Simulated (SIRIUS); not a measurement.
The system is CaCl2.

```
CELL_PARAMETERS angstrom
6.40524 0.00000 0.00000
0.00000 6.40524 0.00000
0.00000 0.00000 4.18433
ATOMIC_POSITIONS crystal
Ca 0.00000 0.00000 0.00000
Ca 0.50000 0.50000 0.50000
Cl 0.19680 0.80320 0.50000
Cl 0.30320 0.30320 0.00000
Cl 0.80320 0.19680 0.50000
Cl 0.69680 0.69680 0.00000
```

The cell comes from a database or a generator and needn't be the stable form of this composition.

Base run:

```yaml
Program: SIRIUS 7.12.0
Functional: PBEsol
Potentials_or_basis: all-electron FP-LAPW
Cutoff: 158 eV
Basis: apw+lo standard
k_mesh: 4 × 4 × 7
Occupations: fermi-dirac, width 0.05 eV
Spin: no spin polarisation
```

Its results: band gap on the k mesh 5.23 eV, direct; largest force 0.053 eV/Å.

**Question.** The run is repeated on the same cell with these changes: functional from PBEsol to LDA. What comes out?

**Answer.** Band gap on the k mesh 5.05 eV, direct; largest force 0.082 eV/Å.

Caveats: an odd mesh through Γ misses points on the zone boundary, where band edges often lie (some runs).

Not every run made on this cell is shown here.

Wall times with 6 atoms in the input: PBEsol single point, 6.1 min on one thread of Intel Xeon Platinum 8259CL (Skylake/Cascade Lake); LDA band structure, 8.6 min on one thread of Arm Neoverse V1. The times give a sense of scale, and aren't a controlled comparison. The hosts were shared with other jobs, which can slow a run.
